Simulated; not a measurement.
Input of a run:

Contents of input.yaml:

```yaml
crystal:
  lattice:
    - [5.0690738885, 0.0, 0.0]
    - [-2.5345369442, 4.3899467611, 0.0]
    - [0.0, 0.0, 8.55848854]
  atoms:
    - { symbol: Si, position: [0.3333333333, 0.6666666667, 0.4371258] }
    - { symbol: Si, position: [0.3333333333, 0.6666666667, 0.0628742] }
    - { symbol: Si, position: [0.6666666667, 0.3333333333, 0.5628742] }
    - { symbol: Si, position: [0.6666666667, 0.3333333333, 0.9371258] }
    - { symbol: O, position: [0.421258745, 0.0, 0.0] }
    - { symbol: O, position: [0.3333333333, 0.6666666667, 0.25] }
    - { symbol: O, position: [0.6666666667, 0.3333333333, 0.75] }
    - { symbol: O, position: [0.0, 0.578741255, 0.5] }
    - { symbol: O, position: [0.578741255, 0.578741255, 0.0] }
    - { symbol: O, position: [0.578741255, 0.0, 0.5] }
    - { symbol: O, position: [0.421258745, 0.421258745, 0.5] }
    - { symbol: O, position: [0.0, 0.421258745, 0.0] }
hamiltonian:
  xc: pbe
  pseudopotentials: { kind: paw }
kpoints:
  mp_grid: { grid: [6, 6, 3] }
scf:
  occupations: { method: fermi_dirac, width: 0.05 }
basis:
  ecutwfc: "500 eV"
output:
  forces: true
  stress: true
  eigenvalues: true
```

Potentials or basis: built-in PAW.

The run is started by

```bash
$ dft run input.yaml --threads 4 --pin off --max-ram 11264MiB --backend cpu --events-out ev --progress --plain --runs-dir out
```

**Question.** What does it give for the largest force?

**Answer.** 0.253 eV/Å.

**Question.** What does it give for the pressure?

**Answer.** 4.1 GPa.

Forces on the atoms (eV/Å):
```
Si   0.000  0.000  0.027
Si   0.000  0.000 -0.027
Si   0.000  0.000 -0.027
Si   0.000  0.000  0.027
O   -0.253  0.000  0.000
O    0.000  0.000  0.000
O    0.000  0.000  0.000
O   -0.127  0.219  0.000
O    0.127  0.219  0.000
O    0.253  0.000  0.000
O   -0.127 -0.219  0.000
O    0.127 -0.219  0.000
```

Caveat: odd divisions of the mesh miss points on the zone boundary, where band edges often lie, so the gap on the mesh can be too wide.

The PBE single point behind this (12 atoms in its input) needed 2.3 s on 4 threads of Arm Neoverse V2, with a peak memory of 0.55 GiB. The host was shared, so the time is rough. The program was a development build.
